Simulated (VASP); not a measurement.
NbRu:

```xyz
2
Lattice="3.0000 0.0000 0.0000 0.0000 3.0000 0.0000 0.0000 0.0000 3.3800" Properties=species:S:1:pos:R:3 pbc="T T T"
Ru    1.5000    1.5000    1.6900
Nb    0.0000    0.0000    0.0000
```

| Property | Result |
| --- | --- |
| Program | VASP 6.6.1 |
| Task | relaxation of cell and atoms |
| Functional | PBE |
| Potentials or basis | VASP PAW PBE potentials, release 64 (Ru, Nb_pv) |
| Cutoff | 600 eV |
| k mesh | 9 × 9 × 8 |
| Occupations | fermi-dirac, width 0.05 eV |
| Spin | no spin polarisation |

At the start: pressure 15.0 GPa; volume 15.21 Å³/atom.

Problem. Where does the relaxation end?

Solution. Over 13 steps the energy falls by 40.3 meV/atom and the volume is 16.09 Å³/atom (+5.8 %); space group P4/mmm (No. 123, to 0.05 Å).

Step by step:
```csv
step,energy change (eV),largest force (eV/Å),pressure (GPa),volume (Å³)
1,0.0000,0.0000,14.99,30.42
2,0.3522,0.0000,-24.54,37.12
3,-0.0786,0.0000,-0.74,32.28
4,-0.0788,0.0000,-0.08,32.19
5,-0.0788,0.0000,0.16,32.16
6,-0.0802,0.0000,0.15,32.16
7,-0.0805,0.0000,0.13,32.16
8,-0.0805,0.0000,0.16,32.16
9,-0.0805,0.0000,0.13,32.16
10,-0.0805,0.0000,-0.34,32.22
11,-0.0805,0.0000,-0.01,32.18
12,-0.0805,0.0000,0.00,32.18
13,-0.0806,0.0000,0.01,32.18
```

Final structure:
```yaml
crystal:
  lattice:
    - [3.07307, 0.00000, 0.00000]
    - [0.00000, 3.07307, 0.00000]
    - [0.00000, 0.00000, 3.40720]
  atoms:
    - { symbol: Ru, position: [0.50000, 0.50000, 0.50000] }
    - { symbol: Nb, position: [0.00000, 0.00000, 0.00000] }
```

Time and hardware: the PBE cell relaxation behind this (2 atoms in its input) needed 1.8 min of wall time on one MPI rank of AMD EPYC 9R45 (Zen 5). The command was `mpirun -np 1 vasp_std > vasp.out`. The host was shared with other jobs, which can slow a run.
